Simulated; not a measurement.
A calculation with the unnamed code. Plane-wave DFT: an element X is put into a periodic supercell of the crystal below and the atoms relax. X is one of the candidates, and is told by the neutral defect's formation energy over the elements (uncorrected), its moments where the run had spin, and its relaxed neighbours, eight at most.

```
cell
1.0
    -3.2910    3.2910    2.9831
     3.2910   -3.2910    2.9831
     3.2910    3.2910   -2.9831
Hf Si O
2 2 8
Direct
  0.0000 0.0000 0.0000
  0.7500 0.2500 0.5000
  0.2500 0.7500 0.5000
  0.5000 0.5000 0.0000
  0.1333 0.3181 0.8152
  0.0681 0.7529 0.6848
  0.0681 0.3833 0.3152
  0.5029 0.3181 0.1848
  0.6819 0.4971 0.8152
  0.6167 0.9319 0.6848
  0.2471 0.9319 0.3152
  0.6819 0.8667 0.1848
```

| quantity | value |
| --- | --- |
| host atoms in supercell | 36 |
| functional | PBEsol |
| wave cutoff | 420 eV |
| k mesh | 2, 2, 2 |
| k shift | 0, 0, 0 mesh steps |
| gaussian smearing | 0.02 eV |
| start displacement | 0 angstrom |
| electrons started on | no chosen atoms |
| candidate elements | Mg, Sc, Sr, In, Pb, Bi |
| found formation energy | 8.663 eV |
| found moment change of cell | 0.5 muB |
| found absolute moment of cell | 0.53 muB |
| found largest move from host sites | 0.116 angstrom |
| found added atom moment | 0.07 muB |

| supercell vector | supercell times a (host cell vectors) | supercell times b (host cell vectors) | supercell times c (host cell vectors) |
| --- | --- | --- | --- |
| A | 0 | 1 | 1 |
| B | 1 | 0 | 1 |
| C | 1 | 1 | -1 |

```json
{"change element": "X", "change kind": "on Hf", "change place a (host cell vectors)": "0", "change place b (host cell vectors)": "0", "change place c (host cell vectors)": "0"}
```

| found neighbour element | found neighbour distance (angstrom) |
| --- | --- |
| O | 2.173 |
| O | 2.173 |
| O | 2.173 |
| O | 2.173 |
| O | 2.368 |
| O | 2.368 |
| O | 2.368 |
| O | 2.368 |

Which element is X?

Bi.

Caveats: fractional moment from partly filled bands; the atoms kept the symmetry of the start, so a distorted state could lie lower; the supercell is small.

Time and hardware: 5 timed runs behind this took 3.4 to 97 s of wall time each (median 25 s), on 8 threads of Arm Neoverse V1. Among them: PBEsol single point (36 atoms), 3.4 s; PBEsol cell relaxation (12 atoms), 25 s; PBEsol relaxation (36 atoms), 58 s; PBEsol phonon run, 97 s. Launch command: `dft run input.yaml --threads 8 --pin off --max-ram 16384MiB --backend cpu --events-out ev --progress --plain --runs-dir out`. This isn't a like-for-like benchmark. The machines were shared, and the program was a development build.
